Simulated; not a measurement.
Bands of TiPd

```
Ti Pd
1.0
     3.18000    0.00000    0.00000
     0.00000    3.18000    0.00000
     0.00000    0.00000    3.18000
Ti Pd
1 1
Cartesian
  1.5900 1.5900 1.5900
  0.0000 0.0000 0.0000
```

Atoms are numbered in the order listed.

The conventional cell has a = 3.180 Å, b = 3.180 Å, c = 3.180 Å, α = 90.00°, β = 90.00°, γ = 90.00°. Around Ti (atom 1) lie 8 Pd at 2.75 Å. Around Pd (atom 2) lie 8 Ti at 2.75 Å.

The cell is COD entry 1523469, as deposited and not checked against the literature; nothing was relaxed.

Spin polarisation is left out, and whether a magnetic state lies lower isn't shown here.

Method: DFT, PBE, all-electron LAPW, Dirac equation with spin-orbit coupling.

Numerical set-up: a Γ-centred 13×13×13 k mesh, Fermi–Dirac smearing of 0.08 eV, basis error target 0.5 meV/atom, no spin polarisation.

Points in fractions of the reciprocal vectors of this cell: Γ (0, 0, 0), X (0, 0.5, 0), M (0.5, 0.5, 0), R (0.5, 0.5, 0.5). The path runs Γ–X–M–Γ–R–X–R–M. Energies are in eV from the Fermi level; (×n) counts levels within 4 meV of each other, which need not be degenerate by symmetry.

Q: Metal or insulator at this level of theory?

A: No gap opens: metallic or semimetallic.

Q: Tabulate bands 40 to 45, counted from the lowest band of the run, along the path.

A: 
| k (1/Å) | point | band 40 | band 41 | band 42 | band 43 | band 44 | band 45 |
| --- | --- | --- | --- | --- | --- | --- | --- |
| 0.00 | Γ | 0.45 | 0.45 | 0.45 | 2.08 | 2.08 | 2.08 |
| 0.20 |  | 0.35 | 0.49 | 0.49 | 1.85 | 1.85 | 1.90 |
| 0.40 |  | 0.06 | 0.55 | 0.55 | 1.33 | 1.33 | 1.39 |
| 0.59 |  | -0.33 | 0.44 | 0.44 | 0.82 | 0.82 | 0.88 |
| 0.79 |  | -0.69 | -0.09 | -0.09 | 0.47 | 0.47 | 0.52 |
| 0.99 | X | -0.84 | -0.55 | -0.55 | 0.34 | 0.34 | 0.40 |
| 1.19 |  | -0.69 | -0.62 | -0.62 | 0.54 | 0.54 | 0.60 |
| 1.38 |  | -0.86 | -0.15 | -0.15 | 0.83 | 0.83 | 1.10 |
| 1.58 |  | -0.95 | 0.39 | 0.39 | 0.96 | 0.96 | 1.62 |
| 1.78 |  | -0.11 | 0.73 | 0.73 | 0.81 | 0.81 | 2.00 |
| 1.98 | M | 0.38 | 0.56 | 0.56 | 0.87 | 0.87 | 2.12 |
| 2.26 |  | 0.08 | 0.55 | 0.55 | 0.75 | 0.75 | 1.80 |
| 2.53 |  | 0.06 | 0.39 | 0.39 | 0.56 | 0.56 | 1.17 |
| 2.81 |  | 0.18 | 0.49 | 0.49 | 0.72 | 0.72 | 1.01 |
| 3.09 |  | 0.33 | 0.46 | 0.46 | 1.60 | 1.60 | 1.66 |
| 3.37 | Γ | 0.45 | 0.45 | 0.45 | 2.08 | 2.08 | 2.08 |
| 3.72 |  | 0.38 | 0.40 | 0.40 | 1.26 | 1.26 | 1.85 |
| 4.06 |  | 0.41 | 0.44 | 0.44 | 0.91 | 0.91 | 1.31 |
| 4.40 |  | 0.10 | 0.15 | 0.15 | 1.34 | 1.34 | 1.36 |
| 4.74 |  | -0.83 | -0.75 | -0.75 | 2.00 | 2.00 | 2.01 |
| 5.08 | R | -1.61 | -1.61 | -1.61 | 2.31 | 2.31 | 2.31 |
| 5.36 |  | -1.37 | -0.86 | -0.86 | 2.02 | 2.02 | 2.20 |
| 5.64 |  | -1.15 | -0.15 | -0.15 | 1.29 | 1.29 | 1.97 |
| 5.92 |  | -0.94 | 0.24 | 0.24 | 0.38 | 0.38 | 1.82 |
| 6.20 |  | -0.73 | -0.45 | -0.45 | 0.36 | 0.36 | 1.08 |
| 6.48 | X | -0.84 | -0.55 | -0.55 | 0.34 | 0.34 | 0.40 |
| 7.88 | R | -1.61 | -1.61 | -1.61 | 2.31 | 2.31 | 2.31 |
| 8.08 |  | -1.49 | -1.16 | -1.16 | 2.12 | 2.12 | 2.31 |
| 8.27 |  | -1.14 | -0.86 | -0.86 | 1.69 | 1.69 | 2.29 |
| 8.47 |  | -0.68 | -0.59 | -0.59 | 1.26 | 1.26 | 2.27 |
| 8.67 |  | -0.04 | 0.10 | 0.10 | 0.97 | 0.97 | 2.26 |
| 8.87 | M | 0.38 | 0.56 | 0.56 | 0.87 | 0.87 | 2.12 |

The run behind this (2 atoms in its input) needed 4.8 min (wall time) on one thread of Arm Neoverse V2, with a peak memory of 0.78 GiB. Command: `dft run input.yaml --threads 1 --pin off --max-ram 2048MiB --backend cpu --events-out ev --progress --plain --runs-dir out`. The host was shared, and the program was a development build.
